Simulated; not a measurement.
# Nb3Au (Pm-3n): equation of state, part 2 of 2

Earlier steps stand in the parts before.

## (8) Single point, PBEsol, 18.79 Å³/atom (volume scaled by 1.06)

input.yaml

```yaml
crystal:
  lattice:
    - [5.3172808689, 0.0, 0.0]
    - [0.0, 5.3172808689, 0.0]
    - [0.0, 0.0, 5.3172808689]
  atoms:
    - { symbol: Au, position: [0.5, 0.5, 0.5] }
    - { symbol: Au, position: [0.0, 0.0, 0.0] }
    - { symbol: Nb, position: [0.0, 0.5, 0.25] }
    - { symbol: Nb, position: [0.0, 0.5, 0.75] }
    - { symbol: Nb, position: [0.5, 0.25, 0.0] }
    - { symbol: Nb, position: [0.75, 0.0, 0.5] }
    - { symbol: Nb, position: [0.5, 0.75, 0.0] }
    - { symbol: Nb, position: [0.25, 0.0, 0.5] }
hamiltonian:
  xc: pbesol
  pseudopotentials: { kind: paw }
kpoints:
  mp_grid: { grid: [5, 5, 5] }
scf:
  occupations: { method: fermi_dirac, width: 0.05 }
output:
  forces: true
  stress: true
  eigenvalues: true
```

Potentials or basis: built-in PAW.

The run is started by

```sh
> dft run input.yaml --threads 4 --pin off --max-ram 11264MiB --backend cpu --events-out ev --progress --plain --runs-dir out
```

Log:

```text
Warning: RAYON_NUM_THREADS=4 ignored (pool sized by the plan → 4); use --threads N
Engine: dft, aarch64-unknown-linux-gnu
Pseudopotentials: kind: paw
Pseudopotential: Au, paw, valence charge 19, recommended cutoff 420 eV (normal), Au.paw
Pseudopotential: Nb, paw, valence charge 13, recommended cutoff 420 eV (normal), Nb.paw
Functional definition: PBEsol
  exchange = pbesol_x
  correlation = pbesol_c
Crystal: 8 atoms, lattice volume = 150.338 Å³
Basis set: ecut = 420 eV, 2945 PW (Γ), exchange–correlation on 72×72×72 points (8 copies of the dense FFT grid, shifted against one another)
Bands: 70, of which v1, the nominal top of the filled ones, is band 58 counted from 1 (57 counted from 0)
Symmetry: 48 space group operations
Space group: Pm-3n (ITA 223), of the structure as read, at distance tolerance 5.3e-5 Å
k-points: 10 of 125
Non-local potential: Au, projectors of the file, l = 0: 3, l = 1: 2, l = 2: 2, l = 3: 1
Non-local potential: Nb, projectors of the file, l = 0: 3, l = 1: 2, l = 2: 2, l = 3: 1
PAW form: soft (Blöchl's): semilocal exchange-correlation on the pseudo side does not see the compensation charge
[... 37 lines left out ...]
  E_closure    = -0.000000  (closes the sum)
  Σ components = -52987.419485   (vs F -52987.419485, Δ=0.00e0)
--- Forces (eV/Å), atoms counted from 1 ---
  atom   1  Au     0.00000000     0.00000000    -0.00000000
  atom   2  Au     0.00000000    -0.00000000    -0.00000000
  atom   3  Nb    -0.00000000    -0.00000000    -0.00000000
  atom   4  Nb    -0.00000000    -0.00000000     0.00000000
  atom   5  Nb    -0.00000000     0.00000000     0.00000000
  atom   6  Nb    -0.00000000     0.00000000     0.00000000
  atom   7  Nb     0.00000000    -0.00000000     0.00000000
  atom   8  Nb    -0.00000000    -0.00000000     0.00000000
  max |Σ_I F_I| component: 1.63e-17 eV/Å
--- Stress (GPa, compression-positive) ---
      -13.300321       0.000000       0.000000
        0.000000     -13.300321       0.000000
        0.000000       0.000000     -13.300321
  P = ⅓ Tr σ = -13.3003 GPa (-133.003 kbar)
--- Band table (eV; the first three rows and the last of 10) ---
  k-point 0: bands = ["-88.8553", "-88.8553", "-40.1825", "-40.1825", "-40.1825", "-40.1820", "-40.1820", "-40.1820", "-37.3307", "-37.2646", "-37.2646", "-37.0583", "-37.0583", "-37.0583", "-14.1222", "-14.1222", "-13.9805", "-13.5533", "-13.5533", "-13.5533", "-13.2256", "-13.2256", "-13.2256", "-13.2061", "-13.2061", "-13.2061", "-13.1224", "-13.1224", "-13.1224", "-12.4344", "-12.4344", "-12.4344", "10.0701", "12.0220", "12.0220", "12.4137", "12.4214", "12.4214", "12.4214", "12.5682", "12.5682", "12.8615", "12.8615", "12.8615", "14.5365", "14.5365", "14.5365", "15.1873", "15.4120", "15.4120", "15.4120", "15.5210", "15.5210", "16.0555", "16.3814", "16.3814", "16.3814", "17.6061", "17.6061", "17.7459", "17.7459", "17.7459", "19.6916", "19.6916", "19.6916", "20.6212", "20.6212", "21.2480", "21.2480", "21.2480"]
  k-point 1: bands = ["-88.8553", "-88.8553", "-40.1826", "-40.1824", "-40.1824", "-40.1823", "-40.1820", "-40.1820", "-37.3202", "-37.2690", "-37.2494", "-37.0802", "-37.0584", "-37.0584", "-14.1167", "-14.0722", "-13.9008", "-13.5496", "-13.5496", "-13.5153", "-13.2600", "-13.2600", "-13.2378", "-13.2158", "-13.1643", "-13.1643", "-13.1329", "-13.1329", "-13.1323", "-12.6042", "-12.4348", "-12.4348", "10.3449", "11.9756", "12.1515", "12.2544", "12.3656", "12.3656", "12.4451", "12.4683", "12.5464", "12.7789", "12.7789", "12.7905", "14.7148", "14.7148", "14.7192", "15.0044", "15.4023", "15.5179", "15.5179", "15.5306", "15.9823", "16.0119", "16.2889", "16.3958", "16.3958", "17.5995", "17.6856", "17.7536", "17.8137", "17.8137", "19.7118", "19.7118", "19.8465", "20.2907", "20.3533", "21.0788", "21.0788", "21.2013"]
  k-point 2: bands = ["-88.8553", "-88.8553", "-40.1828", "-40.1827", "-40.1823", "-40.1823", "-40.1821", "-40.1821", "-37.2996", "-37.2814", "-37.2021", "-37.1363", "-37.0585", "-37.0585", "-14.1011", "-14.0790", "-13.5442", "-13.5442", "-13.5351", "-13.4234", "-13.3208", "-13.2772", "-13.2772", "-13.1902", "-13.1584", "-13.1584", "-13.1583", "-13.1259", "-13.1259", "-13.0327", "-12.4354", "-12.4354", "11.0493", "11.8104", "11.9788", "12.1997", "12.2580", "12.2580", "12.4099", "12.5196", "12.5409", "12.6457", "12.6953", "12.6953", "14.2990", "14.5165", "15.0590", "15.0590", "15.4892", "15.4892", "15.6224", "15.6776", "16.5077", "16.8096", "16.8096", "16.8461", "16.9888", "17.4033", "17.5104", "17.5104", "17.5239", "17.8717", "19.4519", "19.7921", "19.7921", "19.8524", "19.9443", "20.0053", "20.8984", "20.8984"]
  k-point 9: bands = ["-88.8553", "-88.8553", "-40.1830", "-40.1828", "-40.1828", "-40.1824", "-40.1824", "-40.1823", "-37.2171", "-37.2043", "-37.2043", "-37.1401", "-37.1401", "-37.1337", "-13.5861", "-13.5861", "-13.5728", "-13.4755", "-13.4716", "-13.3659", "-13.3659", "-13.2616", "-13.2587", "-13.2203", "-13.2203", "-13.1728", "-13.1728", "-13.1541", "-13.1541", "-13.0166", "-13.0058", "-13.0058", "12.0991", "12.0991", "12.1441", "12.1620", "12.2363", "12.2363", "12.3741", "12.3741", "12.4156", "12.4156", "12.5089", "12.5175", "14.7603", "15.1119", "15.1119", "15.6478", "15.6478", "16.0459", "16.3400", "16.3400", "16.3599", "16.4812", "16.7551", "16.7551", "17.4908", "17.4908", "17.9899", "18.2358", "18.2676", "18.2676", "18.6833", "18.6833", "19.2028", "19.2028", "19.8654", "20.0375", "20.0375", "20.0527"]
```

Run time: 2.2 s. Hardware: 4 threads of Arm Neoverse V1, shared host; peak memory 0.55 GiB.

Results:

```
Free energy            : -52987.4195 eV
Pressure               : -13.3 GPa
Band gap on the k mesh : none (metal or under the smearing width)
```

Caveat: the PAW data sets come from PBE, with cores solved anew for the run's functional, which leaves a small shift of forces and pressure.

## (9) Equation of state, PBEsol

Potentials or basis: built-in PAW.

No new run: the results of the series are fitted here.

Results:

| Item | Value |
| --- | --- |
| Equilibrium volume | 17.36 Å³/atom |
| Bulk modulus | 199 GPa |
| Pressure derivative of the bulk modulus | 4.4 |

Energy against volume, from the lowest point:
```csv
volume (Å³/atom),energy (meV/atom)
16.665,18.31
17.019,4.16
17.374,0.00
17.729,4.78
18.083,17.60
18.438,37.59
18.792,64.03
```
